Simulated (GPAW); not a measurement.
# BiClO (P4/nmm) in GPAW: a series of runs

Aim: see how the results for BiClO move with the level of theory and the settings. Levels: RPBE, revPBE, TB-mBJ, AM05, PBE. Tasks: band structure, single point.

Everything below comes from runs of GPAW 26.7.0. Logs are shortened: lines on timing, memory, paths and dates and some standing lists are left out, and cuts for length are marked. The log counts tension as positive stress, the text compression.

### Step 1. The structure

It takes space group P4/nmm (No. 129, tetragonal). Conventional cell: a = 3.886 Å, b = 3.886 Å, c = 7.349 Å, α = 90.00°, β = 90.00°, γ = 90.00°. Around Bi (site symmetry 4mm) lie 4 O at 2.31 Å. Cl (site symmetry 4mm) has 5 Bi at 3.06 to 3.50 Å and 4 O at 3.24 Å and 4 Cl at 3.50 Å as nearest neighbours. O (site symmetry -4m2) is surrounded by 4 Bi at 2.31 Å.

### Step 2. Band structure, RPBE

run.py reads:

```python
from ase.dft.bandgap import bandgap
from ase.io import read, write
from ase.units import GPa
from gpaw import GPAW, PW

atoms = read('POSCAR')

calc = GPAW(mode=PW(800),
            xc='RPBE',
            kpts={'size': (7, 7, 4), 'gamma': True},
            occupations={'name': 'fermi-dirac', 'width': 0.05},
            nbands=45,
            convergence={'density': 1e-05, 'energy': 1e-05},
            maxiter=150,
            txt='gpaw.txt')
atoms.calc = calc
energy = atoms.get_potential_energy()
forces = atoms.get_forces()
stress = atoms.get_stress()
calc.write('gs.gpw')
write('result.traj', atoms)
print(f'Energy: {energy:.6f} eV')
print('Forces (eV/A):')
print(forces.round(4))
print('Stress (GPa):', (stress / GPa).round(3))
print('Fermi level:', round(calc.get_fermi_level(), 4), 'eV')
print(f'Gap: {bandgap(calc)[0]:.4f} eV, direct: {bandgap(calc, direct=True)[0]:.4f} eV')

path = atoms.cell.bandpath('GXMGZRAZ,XR,MA', npoints=100, eps=1e-4)
bs_calc = calc.fixed_density(kpts=path, symmetry='off', nbands=69,
                             convergence={'bands': 'CBM+6.0', 'eigenstates': 1e-6}, txt='bands.txt')
bs = bs_calc.band_structure()
bs.write('bs.json')
print(f'Gap on the path: {bandgap(bs_calc)[0]:.4f} eV')
```

POSCAR reads:

```
BiClO
1.0
    3.8855100000      0.0000000000      0.0000000000
    0.0000000000      3.8855100000      0.0000000000
    0.0000000000      0.0000000000      7.3489000000
Bi Cl O
2 2 2
Direct
    0.0000000000      0.5000000000      0.6709600000
    0.5000000000      0.0000000000      0.3290400000
    0.5000000000      0.0000000000      0.8528000000
    0.0000000000      0.5000000000      0.1472000000
    0.5000000000      0.5000000000      0.5000000000
    0.0000000000      0.0000000000      0.5000000000
```

Potentials or basis: the program's PAW data sets (release 1.2.1) made for this functional, pw.

Run with:

```console
OMP_NUM_THREADS=1 python run.py
```

gpaw.txt:

```text
__  _  _
 | _ |_)|_||  |
 |__||  | ||/\| - 26.7.0

Input parameters:
  mode=PW(ecut=800.0),
  convergence={'density': 1e-05, 'energy': 1e-05},
  kpts=MonkhorstPack(size=(7, 7, 4), gamma=True),
  maxiter=150,
  nbands=45,
  occupations=Occupations(name='fermi-dirac', width=0.05),
  xc=XC(name='RPBE')

Diagonalizing LCAO Hamiltonian
Converting LCAO to pw mode
   .---------.
  /|         |
 * |         |
 | |  Cl     |
 |Bi         |
 | |         |
 | |   O     |
 O |         |
 | |  Bi     |
 |Cl---------.
 |/         /
 *---------*

Atoms  # Å, Bohr magnetons
|   | symbol |        x |        y |        z |    initial magnetic moments |
|---|--------|----------|----------|----------|-----------------------------|
| 0 |     Bi | 0.000000 | 1.942755 | 4.930818 | ( 0.0000,  0.0000,  0.0000) |
| 1 |     Bi | 1.942755 | 0.000000 | 2.418082 | ( 0.0000,  0.0000,  0.0000) |
| 2 |     Cl | 1.942755 | 0.000000 | 6.267142 | ( 0.0000,  0.0000,  0.0000) |
| 3 |     Cl | 0.000000 | 1.942755 | 1.081758 | ( 0.0000,  0.0000,  0.0000) |
| 4 |      O | 1.942755 | 1.942755 | 3.674450 | ( 0.0000,  0.0000,  0.0000) |
| 5 |      O | 0.000000 | 0.000000 | 3.674450 | ( 0.0000,  0.0000,  0.0000) |

Unit cell  # Å
| periodic |        x |        y |        z |  lengths |    angles |
|----------|----------|----------|----------|----------|-----------|
|      yes | 3.885510 | 0.000000 | 0.000000 | 3.885510 | 90.000000 |
|      yes | 0.000000 | 3.885510 | 0.000000 | 3.885510 | 90.000000 |
|      yes | 0.000000 | 0.000000 | 7.348900 | 7.348900 | 90.000000 |

Number of symmetries: 8
Symmetry operations  # r_c * U_cc + t_c -> r_c
|   | kind |            matrix            |
|---|------|------------------------------|
| 0 |  E   |  1, 0, 0,  0, 1, 0,  0, 0, 1 |
| 1 |  σ   |  1, 0, 0,  0,-1, 0,  0, 0, 1 |
| 2 |  C2  |  0, 1, 0,  1, 0, 0,  0, 0,-1 |
| 3 |  S4  |  0, 1, 0, -1, 0, 0,  0, 0,-1 |
| 4 |  S4  |  0,-1, 0,  1, 0, 0,  0, 0,-1 |
| 5 |  C2  |  0,-1, 0, -1, 0, 0,  0, 0,-1 |
| 6 |  σ   | -1, 0, 0,  0, 1, 0,  0, 0, 1 |
| 7 |  C2  | -1, 0, 0,  0,-1, 0,  0, 0, 1 |

BZ-sampling:
  Number of BZ points: 196
  Number of IBZ points: 30

  Monkhorst-Pack size: [7, 7, 4]
  Monkhorst-Pack shift: [0.0, 0.0, 0.125]

K-points  # in reciprocal-cell coordinates
|     |                                coordinates |     weight |
|-----|--------------------------------------------|------------|
|   0 | (  0.00000000,   0.00000000,   0.00000000) | 0.00510204 |
|   1 | (  0.00000000,   0.00000000,   0.25000000) | 0.01020408 |
|   2 | (  0.00000000,   0.00000000,   0.50000000) | 0.00510204 |
|   3 | (  0.14285714,   0.00000000,   0.00000000) | 0.02040816 |
|   4 | (  0.14285714,   0.00000000,   0.25000000) | 0.04081633 |
|   5 | (  0.14285714,   0.00000000,   0.50000000) | 0.02040816 |
|   6 | (  0.14285714,   0.14285714,   0.00000000) | 0.02040816 |
|   7 | (  0.14285714,   0.14285714,   0.25000000) | 0.04081633 |
|   8 | (  0.14285714,   0.14285714,   0.50000000) | 0.02040816 |
|   9 | (  0.28571429,   0.00000000,   0.00000000) | 0.02040816 |
| ... |                                            |            |
|  29 | (  0.42857143,   0.42857143,   0.50000000) | 0.02040816 |

Plane wave coefficients: 5727
Cutoff: 800.0 eV

Spin-components: 1 (collinear spins)
Bands:           45
Projectors:      32
Spin-degeneracy: 2
Datatype:        complex128

Parallelization:
  kpt:    1
  domain: 1
  band:   1

Density:
  Valence electrons: 56.0
  Components: 1
  Grid points: [27 27 48]
  Charge: 0.0  # |e|

Potential:
  Grid points: [27 27 48]

species:
  Bi:
    name:    Bismuth
    Z:       83.0
    valence: 15
    core:    68
    charge:  0.0  # [|e|]
    compensation charges:
      type: gauss
      rc: 0.38  # [Å]
      lmax: 2
    cutoffs:
      filter: 2.23  # [Å]
      core: 2.33  # [Å]
    projectors
    | kind |    occ | energy [eV] | rcut [Å] |
    |------|--------|-------------|----------|
    |   6s |  2.000 |     -14.318 |    1.286 |
    |   6p |  3.000 |      -4.518 |    1.275 |
    |   5d | 10.000 |     -27.109 |    1.349 |
    |    s |        |      12.893 |    1.286 |
    |    p |        |      22.694 |    1.275 |
    |    d |        |       0.102 |    1.349 |

    Using partial waves for Bi as LCAO basis

  Cl:
    name:    Chlorine
    Z:       17.0
    valence: 7
    core:    10
    charge:  0.0  # [|e|]
    compensation charges:
      type: gauss
      rc: 0.25  # [Å]
      lmax: 2
    cutoffs:
      filter: 1.40  # [Å]
      core: 1.49  # [Å]
    projectors
    | kind |    occ | energy [eV] | rcut [Å] |
    |------|--------|-------------|----------|
    |   3s |  2.000 |     -20.687 |    0.794 |
    |   3p |  5.000 |      -8.572 |    0.794 |
    |    s |        |       6.524 |    0.794 |
    |    p |        |      18.639 |    0.794 |
    |    d |        |       0.000 |    0.794 |

    Using partial waves for Cl as LCAO basis

  O:
    name:    Oxygen
    Z:       8.0
    valence: 6
    core:    2
    charge:  0.0  # [|e|]
    compensation charges:
      type: gauss
      rc: 0.21  # [Å]
      lmax: 2
    cutoffs:
      filter: 1.17  # [Å]
      core: 0.83  # [Å]
    projectors
    | kind |    occ | energy [eV] | rcut [Å] |
    |------|--------|-------------|----------|
    |   2s |  2.000 |     -24.041 |    0.688 |
    |   2p |  4.000 |      -8.984 |    0.598 |
    |    s |        |       3.170 |    0.688 |
    |    p |        |      18.228 |    0.598 |
    |    d |        |       0.000 |    0.619 |

    Using partial waves for O as LCAO basis

Reference energy: -1198932.276819  # eV

eigensolver:
  PPCG
  Converge bands: occupied
  niter=2

density mixing:
  MSR1-Mixer
  Pratt-step length: 0.05
  Maximum mixing coefficient: 0.75
  Old densities: 10
  SVD Regularization: 0.005
  Good broyden scale: 1.0
  Trust region scale: 1.0
  Backstep threshold: 4.0
  History deletion threshold: 6.0
  Fourier metric: weight=20.0, sigma=0.015

occupation numbers:
  Fermi-Dirac:
    width: 0.0500  # eV

poisson solver:
  ecut: 6400.0  # eV

xc functional:
  name: RPBE with 2 nearest neighbor stencil

convergence criteria:
[... 6 lines left out ...]
|iter     | |      energy | eigst |  dens |
|---------|-|-------------|-------|-------|
|iter:   1| |  -32.676120 | +0.18 |       |
|iter:   2| |  -31.483628 | -1.69 | -0.98 |
|iter:   3| |  -28.618089 | -1.31 | -1.04 |
|iter:   4| |  -28.564440 | -2.51 | -1.51 |
|iter:   5| |  -28.533824 | -3.16 | -1.72 |
|iter:   6| |  -28.542899 | -3.55 | -1.99 |
|iter:   7| |  -28.543274 | -4.99 | -2.89 |
|iter:   8| |  -28.543399c| -5.61 | -3.32 |
|iter:   9| |  -28.543394c| -6.47 | -3.85 |
|iter:  10| |  -28.543396c| -7.42c| -4.31 |
|iter:  11| |  -28.543396c| -7.99c| -4.67 |
|iter:  12| |  -28.543396c| -8.22c| -5.35c|

Converged in 12 steps
Energy contributions relative to reference atoms: (reference = -1198932.276819)

Energy contributions:
  Kinetic:          84.215980
  Coulomb:         -78.123597
  Zero:             -2.811322
  External:          0.000000
  Xc:              -31.824457
  Entropy:          -0.000000
  Spinorbit:         0.000000
  ----------------------------
  Free energy:     -28.543396
  Extrapolated:    -28.543396

dipole moment: (-40.570180, -40.570180, 0.000014)  # |e|*Ang

Fermi level: 6.276
Eigenvalues  # (at kpt = [0.000, 0.000, 0.000])
| band index |      eig [eV] | occ [0-2] |
|------------|---------------|-----------|
|          0 |       -17.004 |     2.000 |
|        ... |               |           |
|         20 |         3.663 |     2.000 |
|         21 |         3.663 |     2.000 |
|         22 |         3.724 |     2.000 |
|         23 |         3.724 |     2.000 |
|         24 |         4.110 |     2.000 |
|         25 |         4.110 |     2.000 |
[... 8 lines left out ...]
|         34 |        12.640 |     0.000 |
|         35 |        14.523 |     0.000 |
|        ... |               |           |
|         44 |        19.641 |     0.000 |

Gap: 2.677 eV
Transition (v -> c):
  (s=0, k=20, n=27, [0.43, 0.00, 0.50]) -> (s=0, k=2, n=28, [0.00, 0.00, 0.50])
Direct/indirect transitions are different
Direct gap: 3.085 eV
Transition at: (s=0, k=2, n=27, [0.00, 0.00, 0.50])

Forces  # eV/Ang
|       x |       y |        z |
|---------|---------|----------|
| 0.00000 | 0.00000 |  0.43302 |  # Bi   0
| 0.00000 | 0.00000 | -0.43302 |  # Bi   1
| 0.00000 | 0.00000 |  0.03840 |  # Cl   2
| 0.00000 | 0.00000 | -0.03840 |  # Cl   3
| 0.00000 | 0.00000 |  0.00000 |  # O    4
| 0.00000 | 0.00000 |  0.00000 |  # O    5

Stress tensor  # eV/Ang^3
|         x |         y |         z |
|-----------|-----------|-----------|
| -0.042979 |  0.000000 |  0.000000 |
|  0.000000 | -0.042979 |  0.000000 |
|  0.000000 |  0.000000 | -0.041799 |

# Writing to gs.gpw (mode='')
```

stdout:

```text
Energy: -28.543396 eV
Forces (eV/A):
[[ 0.      0.      0.433 ]
 [ 0.      0.     -0.433 ]
 [ 0.      0.      0.0384]
 [ 0.      0.     -0.0384]
 [ 0.      0.      0.    ]
 [ 0.      0.      0.    ]]
Stress (GPa): [-6.886 -6.886 -6.697  0.     0.     0.   ]
Fermi level: 6.276 eV
Gap: 2.6771 eV, direct: 3.0849 eV
Gap on the path: 2.6729 eV
```

Run time: 7.3 min. Hardware: 1 thread of Arm Neoverse V2, shared host; peak memory 1.2 GiB.

Results:

```
Free energy             : -28.5434 eV
Pressure                : 6.8 GPa
Largest force           : 0.433 eV/Å
Band gap on the k mesh  : 2.68 eV, indirect (least direct gap 3.08 eV)
Band gap along the path : 2.67 eV, indirect (least direct gap 3.08 eV)
```

Forces on the atoms (eV/Å):
```
Bi   0.000  0.000  0.433
Bi   0.000  0.000 -0.433
Cl   0.000  0.000  0.038
Cl   0.000  0.000 -0.038
O    0.000  0.000  0.000
O    0.000  0.000  0.000
```

Stress tensor (GPa, compression positive):
```
6.89 0.00 0.00
0.00 6.89 0.00
0.00 0.00 6.70
```

Levels at the corners of the path, in eV from the valence-band top:
| point | band 25 | band 26 | band 27 | band 28 | band 29 | band 30 | band 31 | band 32 |
| --- | --- | --- | --- | --- | --- | --- | --- | --- |
| Γ | -1.13 | -1.13 | -1.02 | -0.75 | 3.15 | 3.85 | 5.39 | 5.39 |
| X | -0.98 | -0.98 | -0.09 | -0.09 | 4.67 | 4.67 | 5.28 | 5.28 |
| M | -0.77 | -0.77 | -0.72 | -0.72 | 4.15 | 4.15 | 5.94 | 5.94 |
| Γ | -1.13 | -1.13 | -1.02 | -0.75 | 3.15 | 3.85 | 5.39 | 5.39 |
| Z | -0.87 | -0.87 | -0.44 | -0.41 | 2.67 | 3.11 | 5.41 | 5.41 |
| R | -0.76 | -0.76 | -0.09 | -0.09 | 4.48 | 4.48 | 5.36 | 5.36 |
| A | -1.46 | -1.46 | -0.72 | -0.72 | 4.52 | 4.52 | 6.15 | 6.15 |
| Z | -0.87 | -0.87 | -0.44 | -0.41 | 2.67 | 3.11 | 5.41 | 5.41 |
| X | -0.98 | -0.98 | -0.09 | -0.09 | 4.67 | 4.67 | 5.28 | 5.28 |
| R | -0.76 | -0.76 | -0.09 | -0.09 | 4.48 | 4.48 | 5.36 | 5.36 |
| M | -0.77 | -0.77 | -0.72 | -0.72 | 4.15 | 4.15 | 5.94 | 5.94 |
| A | -1.46 | -1.46 | -0.72 | -0.72 | 4.52 | 4.52 | 6.15 | 6.15 |

Caveat: spin-orbit coupling is left out, which as a rule narrows the gap of such compounds by several tenths of an eV.

### Step 3. Band structure, revPBE

run.py, as its differences from that of step 2:

```diff
@@ -5,6 +5,6 @@
 
-atoms = read('POSCAR')
+atoms = read('BiClO.xyz')
 
 calc = GPAW(mode=PW(800),
-            xc='RPBE',
+            xc='revPBE',
             kpts={'size': (7, 7, 4), 'gamma': True},
@@ -28,3 +28,3 @@
 
-path = atoms.cell.bandpath('GXMGZRAZ,XR,MA', npoints=100, eps=1e-4)
+path = atoms.cell.bandpath('GXMGZRAZ,XR,MA', npoints=60, eps=1e-4)
 bs_calc = calc.fixed_density(kpts=path, symmetry='off', nbands=69,
```

BiClO.xyz reads:

```xyz
6
Lattice="3.8855100000 0.0000000000 0.0000000000 0.0000000000 3.8855100000 0.0000000000 0.0000000000 0.0000000000 7.3489000000" Properties=species:S:1:pos:R:3 pbc="T T T"
Bi     0.0000000000      1.9427550000      4.9308179440
Bi     1.9427550000      0.0000000000      2.4180820560
Cl     1.9427550000      0.0000000000      6.2671419200
Cl     0.0000000000      1.9427550000      1.0817580800
O      1.9427550000      1.9427550000      3.6744500000
O      0.0000000000      0.0000000000      3.6744500000
```

Potentials or basis: the program's PAW data sets (release 1.2.1) made for this functional, pw.

Run with:

```console
OMP_NUM_THREADS=1 python run.py
```

It took 5.3 min on 1 thread of Arm Neoverse V2, shared host; peak memory 0.91 GiB.

Results (log left out):

```yaml
Free_energy: -28.7848 eV
Pressure: 6.0 GPa
Largest_force: 0.399 eV/Å
Band_gap_on_the_k_mesh: 2.65 eV, indirect (least direct gap 3.06 eV)
Band_gap_along_the_path: 2.65 eV, indirect (least direct gap 3.06 eV)
```

Forces on the atoms (eV/Å):
```
Bi   0.000  0.000  0.399
Bi   0.000  0.000 -0.399
Cl   0.000  0.000  0.029
Cl   0.000  0.000 -0.029
O    0.000  0.000  0.000
O    0.000  0.000  0.000
```

Stress tensor (GPa, compression positive):
```
6.07 0.00 0.00
0.00 6.07 0.00
0.00 0.00 5.92
```

Levels at the corners of the path, in eV from the valence-band top:
```
point  band 26  band 27  band 28  band 29  band 30  band 31
    Γ    -1.12    -1.02    -0.75     3.14     3.83     5.37
    X    -0.97    -0.08    -0.08     4.65     4.65     5.27
    M    -0.77    -0.72    -0.72     4.14     4.14     5.92
    Γ    -1.12    -1.02    -0.75     3.14     3.83     5.37
    Z    -0.86    -0.43    -0.41     2.65     3.08     5.39
    R    -0.76    -0.09    -0.09     4.46     4.46     5.35
    A    -1.45    -0.72    -0.72     4.51     4.51     6.13
    Z    -0.86    -0.43    -0.41     2.65     3.08     5.39
    X    -0.97    -0.08    -0.08     4.65     4.65     5.27
    R    -0.76    -0.09    -0.09     4.46     4.46     5.35
    M    -0.77    -0.72    -0.72     4.14     4.14     5.92
    A    -1.45    -0.72    -0.72     4.51     4.51     6.13
```

Caveat: spin-orbit coupling is left out, which as a rule narrows the gap of such compounds by several tenths of an eV. revPBE gaps usually lie below the measured ones, often by a third to a half.

### Step 4. Single point, TB-mBJ

run.py reads:

```python
from ase.dft.bandgap import bandgap
from ase.io import read, write
from gpaw import GPAW, PW

atoms = read('BiClO.cif')

calc = GPAW(mode=PW(800),
            xc='TB09',
            kpts={'size': (4, 4, 3), 'gamma': True},
            occupations={'name': 'fermi-dirac', 'width': 0.05},
            nbands=45,
            convergence={'density': 1e-05, 'energy': 1e-05},
            eigensolver='cg',
            maxiter=150,
            txt='gpaw.txt')
atoms.calc = calc
energy = atoms.get_potential_energy()
calc.write('gs.gpw')
write('result.traj', atoms)
print('Fermi level:', round(calc.get_fermi_level(), 4), 'eV')
print(f'Gap: {bandgap(calc)[0]:.4f} eV, direct: {bandgap(calc, direct=True)[0]:.4f} eV')
```

BiClO.cif reads:

```cif
data_BiClO
_cell_length_a 3.88551000
_cell_length_b 3.88551000
_cell_length_c 7.34890000
_cell_angle_alpha 90.00000000
_cell_angle_beta 90.00000000
_cell_angle_gamma 90.00000000
_space_group_name_H-M_alt 'P1'
_space_group_name_Hall 'P 1'
_space_group_IT_number 1
loop_
_space_group_symop_operation_xyz
'x,y,z'
loop_
_atom_site_label
_atom_site_type_symbol
_atom_site_symmetry_multiplicity
_atom_site_Wyckoff_symbol
_atom_site_fract_x
_atom_site_fract_y
_atom_site_fract_z
_atom_site_occupancy
Bi1 Bi 1 a 0.0000000000 0.5000000000 0.6709600000 1
Bi2 Bi 1 a 0.5000000000 0.0000000000 0.3290400000 1
Cl1 Cl 1 a 0.5000000000 0.0000000000 0.8528000000 1
Cl2 Cl 1 a 0.0000000000 0.5000000000 0.1472000000 1
O1 O 1 a 0.5000000000 0.5000000000 0.5000000000 1
O2 O 1 a 0.0000000000 0.0000000000 0.5000000000 1
```

Potentials or basis: GPAW PAW data sets for LDA (gpaw-data 1.2.1), pw.

Run with:

```console
OMP_NUM_THREADS=1 python run.py
```

Run time: 3.7 min. Hardware: 1 thread of AMD EPYC 7B13 (Zen 3), shared host; peak memory 0.45 GiB.

It converged, with:

```yaml
Band_gap_on_the_k_mesh: 3.76 eV, indirect (least direct gap 4.10 eV)
```

Levels at points of the mesh, in eV from the valence-band top:
```csv
k point,band 25,band 26,band 27,band 28,band 29,band 30,band 31,band 32
"(0.00, 0.00, 0.00)",-1.21,-1.21,-1.02,-0.51,4.11,4.77,6.26,6.26
"(0.50, 0.00, 0.00)",-1.07,-1.07,0.00,0.00,5.53,5.53,6.10,6.10
"(0.50, 0.50, 0.00)",-0.82,-0.82,-0.75,-0.75,4.99,4.99,6.81,6.81
```

Caveat: the k mesh is coarse; a model potential gives levels but no total energy; the PAW data sets were made with another functional, which shifts forces and pressure a little; spin-orbit coupling is left out, which as a rule narrows the gap of such compounds by several tenths of an eV; an odd mesh through Γ misses points on the zone boundary, where band edges often lie.

(Continued in part 2 of 2.)
